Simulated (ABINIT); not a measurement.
Runs of ABINIT 10.8.3 (patched build) on HfCo. Symmetry: Pm-3m, No. 221, cubic system. Conventional cell: a = 3.164 Å, b = 3.164 Å, c = 3.164 Å, α = 90.00°, β = 90.00°, γ = 90.00°. Hf (site symmetry m-3m) is surrounded by 8 Co at 2.74 Å. Co (site symmetry m-3m) has 8 Hf at 2.74 Å as nearest neighbours. 

| smearing | gap on the mesh (eV) | pressure (GPa) | moment (μB) |
| --- | --- | --- | --- |
| methfessel-paxton 0.2 eV | none | 0.9 | (b) |
| gaussian 0.2 eV | none | 0.8 | 0.90 |
| fermi-dirac 0.2 eV | none | -0.2 | (a) |
| cold (ABINIT) 0.2 eV | none | 1.0 | 0.95 |
| cold-b (ABINIT) 0.2 eV | none | 1.0 | 0.95 |

Alike in all rows: task single point; level PBE; potentials or basis unnamed-code PAW PBE default generated set, frozen core; spin collinear, ferromagnetic start; cell as given; k mesh 8 × 8 × 8; cutoff (eV) 435.

**Question.** Estimate the missing entries.

**Answer.** (a) 0.59; (b) 0.94.

Caveats: the atomic spheres overlap.

A k mesh can miss the band edges, and the runs leave out spin-orbit coupling on Hf.

A gap of «none» marks a metal or a gap under the smearing width.

Timing: 5 timed runs behind this (PBE single point; inputs of 2 atoms) needed 2.5 to 3.1 min of wall time each (median 2.9 min), on one thread of Arm Neoverse V1. Launch command: `abinit run.abi > log 2>&1`. The hosts were shared with other jobs, which can slow a run.
